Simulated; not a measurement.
# Zone-centre modes in Ba2HfO4

Theory: DFT PBEsol, scalar-relativistic, plane waves, PAW. Settings: plane waves to 420 eV, k-mesh 8×8×8 (Γ-centred), Gaussian smearing 0.05 eV. Spin–orbit coupling is left out, which can shift energies with elements as heavy as these. No spin polarisation.

The starting cell (relaxed at this level; it needn't be the usual structure):

```
Ba Hf O
1.0
    -2.07380    2.07380    6.66552
     2.07380   -2.07380    6.66552
     2.07380    2.07380   -6.66552
Ba Hf O
2 1 4
Direct
  0.35265 0.35265 0.00000
  0.64735 0.64735 0.00000
  0.00000 0.00000 0.00000
  0.50000 0.00000 0.50000
  0.00000 0.50000 0.50000
  0.15738 0.15738 0.00000
  0.84262 0.84262 0.00000
```

Harmonic modes by finite displacements of 0.02 Å, without the LO–TO term.

**Question.** At this geometry, is the structure stable against these modes?

**Answer.** Yes: no mode is imaginary beyond 10 cm⁻¹, and only the three translations lie near zero.

**Question.** List the wavenumbers in cm⁻¹.

**Answer.** 0, 0, 0, 82, 82, 93, 93, 138, 151, 152, 152, 213, 213, 214, 214, 251, 284, 435, 537, 537, 541.

Cost: 1 run of about 4.2 core-minutes, on Intel Xeon 6975P-C (Granite Rapids) (shared hosts).